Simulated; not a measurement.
**Ta2GaC: a trial structure relaxed**

Aim: relax Ta2GaC from this start, structure listed in a database for this formula (P6_3/mmc, No. 194), and see where it ends.

Method: DFT PBE, scalar-relativistic, plane waves, PAW.

**1. Starting point**

The structure is hexagonal, space group P6_3/mmc (No. 194). The conventional cell has a = 3.111 Å, b = 3.111 Å, c = 13.563 Å, α = 90.00°, β = 90.00°, γ = 120.00°. Ta (site symmetry 3m) is surrounded by 3 C at 2.18 Å. Ga (site symmetry -6m2) has 6 Ta at 2.81 Å and 6 Ga at 3.11 Å in its first shell of neighbours. C (site symmetry -3m) has 6 Ta at 2.18 Å in its first shell of neighbours.

Coordinates:

```
Ta Ga C
1.0
     3.11135    0.00000    0.00000
    -1.55567    2.69451    0.00000
     0.00000    0.00000   13.56342
Ta Ga C
4 2 2
Direct
  0.33333 0.66667 0.59060
  0.66667 0.33333 0.40940
  0.66667 0.33333 0.09060
  0.33333 0.66667 0.90940
  0.33333 0.66667 0.25000
  0.66667 0.33333 0.75000
  0.00000 0.00000 0.00000
  0.00000 0.00000 0.50000
```

**2. Quick check of gap, pressure and forces**

input.yaml reads:

```yaml
crystal:
  lattice:
    - [3.1113494521, 0.0, 0.0]
    - [-1.5556747261, 2.6945076656, 0.0]
    - [0.0, 0.0, 13.56342451]
  atoms:
    - { symbol: Ta, position: [0.33333333, 0.66666667, 0.59060272] }
    - { symbol: Ta, position: [0.66666667, 0.33333333, 0.40939728] }
    - { symbol: Ta, position: [0.66666667, 0.33333333, 0.09060272] }
    - { symbol: Ta, position: [0.33333333, 0.66666667, 0.90939728] }
    - { symbol: Ga, position: [0.33333333, 0.66666667, 0.25] }
    - { symbol: Ga, position: [0.66666667, 0.33333333, 0.75] }
    - { symbol: C, position: [0.0, 0.0, 0.0] }
    - { symbol: C, position: [0.0, 0.0, 0.5] }
basis:
  ecutwfc: 420
kpoints:
  mp_grid: { grid: [6, 6, 2] }
hamiltonian:
  xc: pbe
scf:
  occupations: { method: gaussian, width: 0.1 }
  lower_state_search: "off"
output:
  forces: true
  stress: true
  eigenvalues: true
```

Run with:

```console
> dft run input.yaml --threads 1 --pin off --max-ram 2560MiB --backend cpu --events-out ev --progress --plain --runs-dir out
```

The program printed (excerpt; [...] marks lines left out):

```text
[...]
SCF converged after 6 iterations
Free energy (F): -47801.191903 eV
[...]
E sigma→0 (E₀):  -47801.189827 eV
Entropy (-TS):   -0.004151 eV (-0.519 meV/atom)
Fermi energy:    17.138519 eV
[...]
--- Forces (eV/Å), atoms counted from 1 ---
  atom   1  Ta    -0.00000000    -0.00000000     0.42329476
  atom   2  Ta     0.00000000     0.00000000    -0.42329476
  atom   3  Ta    -0.00000000     0.00000000     0.42329476
  atom   4  Ta     0.00000000    -0.00000000    -0.42329476
  atom   5  Ga    -0.00000000    -0.00000000     0.00000000
  atom   6  Ga     0.00000000     0.00000000     0.00000000
  atom   7  C      0.00000000     0.00000000     0.00000000
  atom   8  C      0.00000000     0.00000000     0.00000000
[...]
--- Stress (GPa, compression-positive) ---
        1.476358       0.000000       0.000000
        0.000000       1.476358       0.000000
        0.000000       0.000000       4.832197
  P = ⅓ Tr σ = 2.5950 GPa (25.950 kbar)
--- Band table (eV; the first three rows and the last of 14) ---
[...]
```

It took 3.9 s on 1 thread of Arm Neoverse V2, shared host; peak memory 0.4 GiB.

The probe gives pressure 2.6 GPa, largest force 0.42 eV/Å, gap on this mesh none (metal). Stress or forces are large, so a loose relaxation on a coarse mesh comes first.

**3. Rough relaxation on the coarse mesh**

input.yaml: that of step 2 with these lines changed.

```diff
@@ -27 +27,6 @@
   eigenvalues: true
+relax:
+  adjacent_minimum: "off"
+  f_tol: 0.04
+  max_steps: 70
+  cell: { stress_tol: 0.4 }
```

Run with:

```console
> dft run input.yaml --threads 1 --pin off --max-ram 2560MiB --backend cpu --events-out ev --progress --plain --runs-dir out
```

The program printed:

```text
Warning: RAYON_NUM_THREADS=1 ignored (pool sized by the plan → 1); use --threads N
Engine: dft, aarch64-unknown-linux-gnu
Pseudopotentials: kind: paw
Pseudopotential: Ta, paw, valence charge 13, recommended cutoff 420 eV (normal), Ta.paw
Pseudopotential: Ga, paw, valence charge 13, recommended cutoff 420 eV (normal), Ga.paw
Pseudopotential: C, paw, valence charge 4, recommended cutoff 420 eV (normal), C.paw
Functional definition: PBE
  parameter kappa = 0.804
  parameter beta = 0.06672455060314922
  exchange = pbe_x(kappa = kappa, mu = beta*pi^2/3)
  correlation = pbe_c(beta = beta)
Crystal: 8 atoms, lattice volume = 113.710 Å³
Basis set: ecut = 420 eV, 2205 PW (Γ), exchange–correlation on 48×48×192 points (8 copies of the dense FFT grid, shifted against one another)
Bands: 52, of which v1, the nominal top of the filled ones, is band 43 counted from 1 (42 counted from 0)
Symmetry: 24 space group operations
Space group: P63/mmc (ITA 194), of the structure as read, at distance tolerance 4.8e-5 Å
k-points: 14 of 72
Non-local potential: Ta, projectors of the file, l = 0: 3, l = 1: 2, l = 2: 2, l = 3: 1
Non-local potential: Ga, projectors of the file, l = 0: 2, l = 1: 2, l = 2: 3, l = 3: 1
Non-local potential: C, projectors of the file, l = 0: 2, l = 1: 2, l = 2: 1
PAW form: soft (Blöchl's): semilocal exchange-correlation on the pseudo side does not see the compensation charge
PAW one-centre angular grid: Ta, 590 points (default); XC on 64 Gauss nodes
PAW one-centre angular grid: Ga, 590 points (default); XC on 64 Gauss nodes
PAW one-centre angular grid: C, 110 points (default); XC on 64 Gauss nodes
Initial density: superposition of atomic densities (neutral atoms: chi_scale 0, normalization atom), corrected by the library's trained network
Initial wavefunctions: pseudopotential atomic-orbital guess
Functional: x = pbe(κ = 0.804, μ = 0.2195149727645171), c = pbe(β = 0.06672455060314922)
SCF iter   1: F=—  HF=-47801.192911 eV  |F-HF|=—  |Δ(HF+E_count)|=         —  Δρ=3.68e-3  dr2=1.31e-2  ethr=1.77e-3  ⟨swp⟩=5.8  Hψ=2813  notcnv=0
preconditioner: auto → Resta (q_TF=auto, 2.604 Å⁻¹)  ε∞=6.7  [insulator: Δε(μ)=0.172 eV  Ē_g=10.704 eV  σ=0.100 eV  W_gap=0.76  n_scr=40 (ndim 8)  ℏωp=25.6 eV  f_vac=0.000  D(μ)=0.84/eV (n_scr^D=4)  ε∞_Penn≈6.7]
SCF iter   2: F=—  HF=-47801.191866 eV  |F-HF|=—  |Δ(HF+E_count)|=   1.04e-3  Δρ=1.91e-3  dr2=3.15e-3  ethr=1.53e-5  ⟨swp⟩=2.3  Hψ=1146  notcnv=0
SCF iter   3: F=—  HF=-47801.191987 eV  |F-HF|=—  |Δ(HF+E_count)|=   1.20e-4  Δρ=5.25e-4  dr2=1.95e-4  ethr=3.66e-6  ⟨swp⟩=2.0  Hψ=1052  notcnv=0
SCF iter   4: F=—  HF=-47801.191897 eV  |F-HF|=—  |Δ(HF+E_count)|=   8.97e-5  Δρ=1.78e-4  dr2=2.67e-5  ethr=2.27e-7  ⟨swp⟩=2.0  Hψ=1054  notcnv=0
SCF iter   5: F=—  HF=-47801.191902 eV  |F-HF|=—  |Δ(HF+E_count)|=   5.32e-6  Δρ=4.79e-5  dr2=2.07e-6  ethr=3.10e-8  ⟨swp⟩=2.0  Hψ=1023  notcnv=0
SCF iter   6: F=-47801.191903 eV  HF=-47801.191903 eV  |F-HF|=7.31e-9  |Δ(HF+E_count)|=   3.19e-7  Δρ=6.61e-6  dr2=4.97e-8  ethr=1.16e-10  ⟨swp⟩=7.8  Hψ=3174  notcnv=0
SCF 1 converged in 6 iterations: F = -47801.191903 eV  dr2 = 4.97e-8
relax step   1: F+E_penalty+E_count = -47801.19190268 eV  Δ(F+E_penalty+E_count) = +0.000e0 eV  max|allowed force component| = 4.233e-1 eV/Å  Δτ_max = 0.0000 Å  P = +2.595 GPa  Ω = 113.710 Å³  (6 SCF iters, dr2 threshold 1.00e-7 eV, accepted)
Crystal: 8 atoms, lattice volume = 114.738 Å³
Basis set: ecut = 420 eV, 2231 PW (Γ), exchange–correlation on 48×48×192 points (8 copies of the dense FFT grid, shifted against one another)
Initial density: handed on by an earlier stage of this run
Initial wavefunctions: those handed on with the density
iter 1 solved again at ethr=1.05e-4 eV; its pass at ethr=3.10e-3 eV (dr2=9.02e-2 eV) is discarded
SCF iter   1: F=—  HF=-47801.199098 eV  |F-HF|=—  |Δ(HF+E_count)|=         —  Δρ=5.42e-3  dr2=9.37e-2  ethr=1.05e-4  ⟨swp⟩=1.3  Hψ=3564  notcnv=0
preconditioner: auto → Resta (q_TF=auto, 2.600 Å⁻¹)  ε∞=6.8  [insulator: Δε(μ)=0.125 eV  Ē_g=10.618 eV  σ=0.100 eV  W_gap=0.61  n_scr=40 (ndim 8)  ℏωp=25.5 eV  f_vac=0.000  D(μ)=1.84/eV (n_scr^D=6)  ε∞_Penn≈6.8]
SCF iter   2: F=—  HF=-47801.182852 eV  |F-HF|=—  |Δ(HF+E_count)|=   1.62e-2  Δρ=2.34e-3  dr2=1.62e-2  ethr=1.05e-4  ⟨swp⟩=2.0  Hψ=871  notcnv=0
SCF iter   3: F=—  HF=-47801.178806 eV  |F-HF|=—  |Δ(HF+E_count)|=   4.05e-3  Δρ=6.36e-4  dr2=5.27e-4  ethr=1.89e-5  ⟨swp⟩=2.0  Hψ=939  notcnv=0
SCF iter   4: F=—  HF=-47801.178691 eV  |F-HF|=—  |Δ(HF+E_count)|=   1.15e-4  Δρ=3.52e-4  dr2=1.23e-4  ethr=6.13e-7  ⟨swp⟩=2.0  Hψ=1100  notcnv=0
SCF iter   5: F=—  HF=-47801.178588 eV  |F-HF|=—  |Δ(HF+E_count)|=   1.03e-4  Δρ=8.66e-5  dr2=6.89e-6  ethr=1.43e-7  ⟨swp⟩=2.0  Hψ=1098  notcnv=0
SCF iter   6: F=-47801.178587 eV  HF=-47801.178587 eV  |F-HF|=4.45e-7  |Δ(HF+E_count)|=   1.04e-6  Δρ=1.83e-5  dr2=2.80e-7  ethr=9.30e-10  ⟨swp⟩=8.0  Hψ=3385  notcnv=0
SCF 2 converged in 6 iterations: F = -47801.178587 eV  dr2 = 2.80e-7
relax step   2: F+E_penalty+E_count = -47801.17858694 eV  Δ(F+E_penalty+E_count) = +1.332e-2 eV  max|allowed force component| = 5.127e-1 eV/Å  Δτ_max = 0.0209 Å  P = -0.973 GPa  Ω = 114.738 Å³  energy of the carried Pulay correction = -9.771e-4 eV  (6 SCF iters, dr2 threshold 8.00e-7 eV, rejected (line search))
Crystal: 8 atoms, lattice volume = 114.973 Å³
Basis set: ecut = 420 eV, 2229 PW (Γ), exchange–correlation on 48×48×192 points (8 copies of the dense FFT grid, shifted against one another)
iter 1 solved again at ethr=2.96e-5 eV; its pass at ethr=3.10e-3 eV (dr2=2.54e-2 eV) is discarded
SCF iter   1: F=—  HF=-47801.222134 eV  |F-HF|=—  |Δ(HF+E_count)|=         —  Δρ=2.95e-3  dr2=2.72e-2  ethr=2.96e-5  ⟨swp⟩=1.2  Hψ=3207  notcnv=0
preconditioner: auto → Resta (q_TF=auto, 2.599 Å⁻¹)  ε∞=6.8  [insulator: Δε(μ)=0.262 eV  Ē_g=10.610 eV  σ=0.100 eV  W_gap=0.93  n_scr=40 (ndim 8)  ℏωp=25.4 eV  f_vac=0.000  D(μ)=0.68/eV (n_scr^D=4)  ε∞_Penn≈6.8]
SCF iter   2: F=—  HF=-47801.217116 eV  |F-HF|=—  |Δ(HF+E_count)|=   5.02e-3  Δρ=1.38e-3  dr2=5.19e-3  ethr=2.96e-5  ⟨swp⟩=2.0  Hψ=858  notcnv=0
SCF iter   3: F=—  HF=-47801.215614 eV  |F-HF|=—  |Δ(HF+E_count)|=   1.50e-3  Δρ=3.09e-4  dr2=1.60e-4  ethr=6.04e-6  ⟨swp⟩=2.0  Hψ=915  notcnv=0
SCF iter   4: F=—  HF=-47801.215577 eV  |F-HF|=—  |Δ(HF+E_count)|=   3.73e-5  Δρ=1.85e-4  dr2=2.96e-5  ethr=1.86e-7  ⟨swp⟩=2.0  Hψ=1107  notcnv=0
SCF iter   5: F=—  HF=-47801.215557 eV  |F-HF|=—  |Δ(HF+E_count)|=   1.94e-5  Δρ=4.54e-5  dr2=2.25e-6  ethr=3.44e-8  ⟨swp⟩=2.0  Hψ=1090  notcnv=0
SCF iter   6: F=—  HF=-47801.215552 eV  |F-HF|=—  |Δ(HF+E_count)|=   4.80e-6  Δρ=1.06e-5  dr2=1.13e-7  ethr=2.62e-9  ⟨swp⟩=2.0  Hψ=914  notcnv=0
SCF iter   7: F=-47801.215552 eV  HF=-47801.215552 eV  |F-HF|=1.15e-9  |Δ(HF+E_count)|=   2.99e-8  Δρ=1.72e-6  dr2=3.47e-9  ethr=5.95e-12  ⟨swp⟩=4.0  Hψ=3212  notcnv=0
SCF 3 converged in 7 iterations: F = -47801.215552 eV  dr2 = 3.47e-9
relax step   3: F+E_penalty+E_count = -47801.21555224 eV  Δ(F+E_penalty+E_count) = -2.365e-2 eV  max|allowed force component| = 4.522e-2 eV/Å  Δτ_max = 0.0055 Å  P = -0.423 GPa  Ω = 114.973 Å³  energy of the carried Pulay correction = -1.199e-3 eV  (7 SCF iters, accepted)
Crystal: 8 atoms, lattice volume = 114.601 Å³
iter 1 solved again at ethr=3.54e-7 eV; its pass at ethr=3.10e-3 eV (dr2=3.05e-4 eV) is discarded
SCF iter   1: F=—  HF=-47801.216496 eV  |F-HF|=—  |Δ(HF+E_count)|=         —  Δρ=3.33e-4  dr2=2.84e-4  ethr=3.54e-7  ⟨swp⟩=2.3  Hψ=3007  notcnv=0
preconditioner: auto → Resta (q_TF=auto, 2.601 Å⁻¹)  ε∞=6.8  [insulator: Δε(μ)=0.249 eV  Ē_g=10.626 eV  σ=0.100 eV  W_gap=0.91  n_scr=40 (ndim 8)  ℏωp=25.5 eV  f_vac=0.000  D(μ)=0.71/eV (n_scr^D=4)  ε∞_Penn≈6.8]
SCF iter   2: F=—  HF=-47801.216453 eV  |F-HF|=—  |Δ(HF+E_count)|=   4.39e-5  Δρ=1.68e-4  dr2=6.47e-5  ethr=3.31e-7  ⟨swp⟩=2.0  Hψ=783  notcnv=0
SCF iter   3: F=—  HF=-47801.216435 eV  |F-HF|=—  |Δ(HF+E_count)|=   1.73e-5  Δρ=3.88e-5  dr2=1.84e-6  ethr=7.52e-8  ⟨swp⟩=2.0  Hψ=964  notcnv=0
iter 4 did not close the SCF: its close was put off for the readings that it lacked (scf_convergence_deferred on its scf_iter line)
SCF iter   4: F=-47801.216434 eV  HF=-47801.216434 eV  |F-HF|=4.97e-7  |Δ(HF+E_count)|=   9.03e-7  Δρ=2.10e-5  dr2=3.61e-7  ethr=2.14e-9  ⟨swp⟩=2.0  Hψ=1098  notcnv=0
iter 5 did not close the SCF: its close was put off for the readings that it lacked (scf_convergence_deferred on its scf_iter line)
SCF iter   5: F=-47801.216434 eV  HF=-47801.216434 eV  |F-HF|=1.46e-8  |Δ(HF+E_count)|=   1.92e-7  Δρ=5.94e-6  dr2=2.29e-8  ethr=4.20e-10  ⟨swp⟩=2.0  Hψ=1107  notcnv=0
SCF iter   6: F=-47801.216434 eV  HF=-47801.216434 eV  |F-HF|=8.73e-11  |Δ(HF+E_count)|=   5.42e-9  Δρ=6.63e-7  dr2=4.41e-10  ethr=2.66e-11  ⟨swp⟩=2.1  Hψ=2221  notcnv=0
SCF 4 converged in 6 iterations: F = -47801.216434 eV  dr2 = 4.41e-10
relax step   4: F+E_penalty+E_count = -47801.21643417 eV  Δ(F+E_penalty+E_count) = -8.819e-4 eV  max|allowed force component| = 2.313e-2 eV/Å  Δτ_max = 0.0032 Å  P = +0.109 GPa  Ω = 114.601 Å³  energy of the carried Pulay correction = -8.473e-4 eV  (6 SCF iters, dr2 threshold 5.96e-7 eV, accepted)
Initial wavefunctions: pseudopotential atomic-orbital guess (no wavefunctions were taken with the density)
iter 1 solved again at ethr=1.41e-8 eV; its pass at ethr=3.10e-3 eV (dr2=1.21e-5 eV) is discarded
SCF iter   1: F=—  HF=-47801.217275 eV  |F-HF|=—  |Δ(HF+E_count)|=         —  Δρ=2.62e-4  dr2=1.85e-6  ethr=1.41e-8  ⟨swp⟩=4.0  Hψ=5037  notcnv=0
preconditioner: auto → Resta (q_TF=auto, 2.601 Å⁻¹)  ε∞=6.8  [insulator: Δε(μ)=0.250 eV  Ē_g=10.627 eV  σ=0.100 eV  W_gap=0.92  n_scr=40 (ndim 8)  ℏωp=25.5 eV  f_vac=0.000  D(μ)=0.71/eV (n_scr^D=4)  ε∞_Penn≈6.8]
SCF iter   2: F=—  HF=-47801.217410 eV  |F-HF|=—  |Δ(HF+E_count)|=   1.36e-4  Δρ=1.33e-4  dr2=4.89e-7  ethr=2.15e-9  ⟨swp⟩=1.0  Hψ=728  notcnv=0
SCF iter   3: F=—  HF=-47801.217455 eV  |F-HF|=—  |Δ(HF+E_count)|=   4.48e-5  Δρ=7.02e-6  dr2=1.59e-8  ethr=5.69e-10  ⟨swp⟩=2.0  Hψ=868  notcnv=0
iter 4 did not close the SCF: its close was put off for the readings that it lacked (scf_convergence_deferred on its scf_iter line)
SCF iter   4: F=-47801.217455 eV  HF=-47801.217455 eV  |F-HF|=4.44e-10  |Δ(HF+E_count)|=   4.80e-8  Δρ=9.23e-7  dr2=2.22e-10  ethr=1.85e-11  ⟨swp⟩=2.0  Hψ=1098  notcnv=0
iter 5 did not close the SCF: its close was put off for the readings that it lacked (scf_convergence_deferred on its scf_iter line)
SCF iter   5: F=-47801.217455 eV  HF=-47801.217455 eV  |F-HF|=1.67e-10  |Δ(HF+E_count)|=  3.93e-10  Δρ=3.88e-7  dr2=2.87e-11  ethr=1.00e-12  ⟨swp⟩=1.7  Hψ=806  notcnv=0
SCF iter   6: F=-47801.217455 eV  HF=-47801.217455 eV  |F-HF|=1.46e-11  |Δ(HF+E_count)|=  1.67e-10  Δρ=5.74e-8  dr2=9.04e-13  ethr=1.00e-12  ⟨swp⟩=2.7  Hψ=1900  notcnv=0
SCF 5 converged in 6 iterations: F = -47801.217455 eV  dr2 = 9.04e-13
relax step   5: F+E_penalty+E_count = -47801.21745531 eV  Δ(F+E_penalty+E_count) = -1.021e-3 eV  max|allowed force component| = 2.325e-2 eV/Å  Δτ_max = 0.0000 Å  P = +0.118 GPa  Ω = 114.601 Å³  stress off target by 1.39e-1 GPa  SCF on the basis re-selected at this cell (its energy is not comparable with the rows above)  (6 SCF iters)
basis re-selected at this cell: Δ(F+E_penalty+E_count) = -1.021e-3 eV, ΔP = +0.009 GPa vs the last step (what re-selecting the basis moved, of the pressure what is left beyond the Pulay correction that the steps carried, after the strain that the cell walked since its last selection, with what the two solves' SCF thresholds leave and, on support functions, any second-order correction that the steps lacked; it is no measure of the basis error at this ecutwfc). This SCF's stress stands 1.39e-1 GPa from its target on what of the cell is left free (relax.cell.stress_tol is 4.00e-1 GPa) and its largest allowed force component is 2.32e-2 eV/Å (relax.f_tol is 4.00e-2 eV/Å): within both
SCF converged after 6 iterations
Free energy (F): -47801.217455 eV
Harris-Foulkes:  -47801.217455 eV  (|F-HF|=1.46e-11)
Internal energy: -47801.213923 eV  (E = F + TS)
E sigma→0 (E₀):  -47801.215689 eV
Entropy (-TS):   -0.003533 eV (-0.442 meV/atom)
Fermi energy:    16.975639 eV
--- Per-component energies (eV) ---
  E_band       = -380.063630
  E_kinetic    = 1877.959070
  E_local      = -5710.009414  (includes V_loc(G=0)·N_el)
  E_nonlocal   = 957.278101
  E_hartree    = 2417.733562
  E_xc         = -1112.726068
  E_vxc        = -1057.416435  (∫ρ·V_xc dr)
  E_paw        = -37759.786456  (= ΣΔE_a)
  E_vpaw       = -1283.342508  (= ΣTr[D̂ρ^β])
  E_aug_tail   = 0.000370  (compensation charges beyond the density's cutoff)
  E_ewald      = -8471.663088
  E_smearing   = -0.003533  (= −TS)
  E_closure    = 0.000000  (closes the sum)
  Σ components = -47801.217455   (vs F -47801.217455, Δ=0.00e0)
--- Forces (eV/Å), atoms counted from 1 ---
  atom   1  Ta     0.00000000     0.00000000    -0.02324781
  atom   2  Ta     0.00000000    -0.00000000     0.02324781
  atom   3  Ta     0.00000000    -0.00000000    -0.02324781
  atom   4  Ta     0.00000000     0.00000000     0.02324781
  atom   5  Ga     0.00000000     0.00000000     0.00000000
  atom   6  Ga    -0.00000000    -0.00000000    -0.00000000
  atom   7  C      0.00000000     0.00000000    -0.00000000
  atom   8  C     -0.00000000    -0.00000000    -0.00000000
  max |Σ_I F_I| component: 1.85e-17 eV/Å
--- Stress (GPa, compression-positive) ---
        0.138744       0.000000       0.000000
       -0.000000       0.138744       0.000000
        0.000000       0.000000       0.076578
  P = ⅓ Tr σ = 0.1180 GPa (1.180 kbar)
--- Band table (eV; the first three rows and the last of 14) ---
  k-point 0: bands = ["-51.2610", "-51.2610", "-51.2290", "-51.2290", "-18.1304", "-18.1236", "-17.6748", "-17.6673", "-17.5462", "-17.5462", "-17.5461", "-17.5461", "-17.4985", "-17.4985", "-17.4983", "-17.4983", "2.3252", "2.3252", "2.3253", "2.3253", "2.3416", "2.3487", "2.4402", "2.4402", "2.4405", "2.4405", "3.6698", "3.8028", "7.1720", "8.0692", "9.1433", "10.3622", "12.8719", "12.8719", "12.9008", "12.9008", "13.3968", "14.7845", "15.1528", "16.0430", "16.6451", "16.6451", "16.6956", "16.6956", "18.2424", "18.2424", "18.4535", "18.4535", "19.3234", "19.3234", "19.3942", "19.3942"]
  k-point 1: bands = ["-51.2610", "-51.2610", "-51.2290", "-51.2290", "-18.1270", "-18.1270", "-17.6710", "-17.6710", "-17.5461", "-17.5461", "-17.5461", "-17.5461", "-17.4984", "-17.4984", "-17.4984", "-17.4984", "2.3253", "2.3253", "2.3253", "2.3253", "2.3452", "2.3452", "2.4403", "2.4403", "2.4403", "2.4403", "3.7334", "3.7334", "7.5252", "7.5252", "9.8222", "9.8222", "12.8861", "12.8861", "12.8861", "12.8861", "13.9481", "13.9481", "15.7701", "15.7701", "16.6706", "16.6706", "16.6706", "16.6706", "18.3427", "18.3427", "18.3427", "18.3427", "19.3591", "19.3591", "19.3591", "19.3591"]
  k-point 2: bands = ["-51.2500", "-51.2500", "-51.2218", "-51.2217", "-18.0928", "-18.0871", "-17.7400", "-17.7364", "-17.6425", "-17.6399", "-17.6274", "-17.6255", "-17.5924", "-17.5923", "-17.5216", "-17.5215", "2.3073", "2.3079", "2.3651", "2.3652", "2.3778", "2.3811", "2.4037", "2.4110", "2.4341", "2.4343", "4.1302", "4.2319", "7.7785", "8.3093", "9.9436", "10.8990", "11.6052", "12.2445", "12.9752", "12.9955", "13.9593", "14.5179", "15.2145", "15.5102", "15.6358", "16.7421", "16.8656", "17.2561", "17.3532", "17.9528", "18.0017", "18.2801", "19.1158", "19.4887", "19.7036", "19.9166"]
  k-point 13: bands = ["-51.2039", "-51.2039", "-51.2039", "-51.2039", "-18.0291", "-18.0291", "-17.9956", "-17.9956", "-17.9953", "-17.9953", "-17.8695", "-17.8695", "-17.7067", "-17.7067", "-17.7042", "-17.7042", "2.3573", "2.3573", "2.3668", "2.3668", "2.3752", "2.3752", "2.3897", "2.3897", "2.4589", "2.4589", "5.5067", "5.5067", "10.9772", "10.9772", "10.9972", "10.9972", "12.3182", "12.3182", "12.5447", "12.5447", "13.9768", "13.9768", "14.4573", "14.4573", "15.1011", "15.1011", "16.1809", "16.1809", "17.7465", "17.7465", "19.1334", "19.1334", "19.3964", "19.3964", "20.2129", "20.2129"]
--- Relaxed structure (4 steps of the walk, 3 accepted, 1 SCFs on fresh bases) ---
  F+E_penalty+E_count = -47801.21745531 eV   max|allowed force component| = 2.325e-2 eV/Å   (the final SCF, on the basis selected at the relaxed cell)
  cell:  # Å, volume = 114.6008 Å³
    - [3.1050022716180696, 2.880855722914878e-11, 6.699702702001138e-35]
    - [-1.552501135833984, 2.689010846015234, 2.8985777510606437e-35]
    - [2.920626989529519e-34, 3.145290604108713e-34, 13.725661213887069]
  atoms:
    - { symbol: Ta, position: [0.3333333333333334, 0.6666666666666666, 0.5912450176730941] }
    - { symbol: Ta, position: [0.6666666666666667, 0.33333333333333326, 0.40875498232690594] }
    - { symbol: Ta, position: [0.6666666666666667, 0.33333333333333326, 0.09124501767309404] }
    - { symbol: Ta, position: [0.3333333333333334, 0.6666666666666666, 0.908754982326906] }
    - { symbol: Ga, position: [0.3333333333333334, 0.6666666666666666, 0.25] }
    - { symbol: Ga, position: [0.6666666666666667, 0.33333333333333326, 0.75] }
    - { symbol: C, position: [-1.6187609672168832e-35, -4.913984301029351e-35, 1.5987145011735748e-20] }
    - { symbol: C, position: [8.806120181956312e-36, -6.105253222521991e-35, 0.5] }
```

Wall time 23 s (1 thread of Arm Neoverse V2, shared host); peak memory 0.42 GiB.

Relaxation path:

| step | energy from step 1 (eV/cell) | largest force component (eV/Å) | pressure (GPa) | volume (Å³) |
| --- | --- | --- | --- | --- |
| 1 | 0.0000 | 0.4233 | 2.59 | 113.71 |
| 2 | 0.0133 | 0.5127 | -0.97 | 114.74 |
| 3 | -0.0236 | 0.0452 | -0.42 | 114.97 |
| 4 | -0.0245 | 0.0231 | 0.11 | 114.60 |
| 5 | -0.0256 | 0.0232 | 0.12 | 114.60 |

Step 1 is the start. Step 5 repeats the geometry before it on a plane-wave basis chosen anew for that cell, so its energy need not be comparable with the rows above. Step 2 was tried and not accepted.

|  | before | after | change |
| --- | --- | --- | --- |
| a (Å) | 3.111 | 3.105 | -0.2 % |
| b (Å) | 3.111 | 3.105 | -0.2 % |
| c (Å) | 13.563 | 13.726 | +1.2 % |
| volume (Å³/atom) | 14.21 | 14.33 | +0.8 % |
| shortest distance (Å) | 2.176 | 2.187 | +0.5 % |
| space group (0.01 Å) | P6_3/mmc | P6_3/mmc | same |

Forces and stress were held to the start's 24 operations: a distortion of lower symmetry was not tested.

(Part 1 of 3 ends here.)
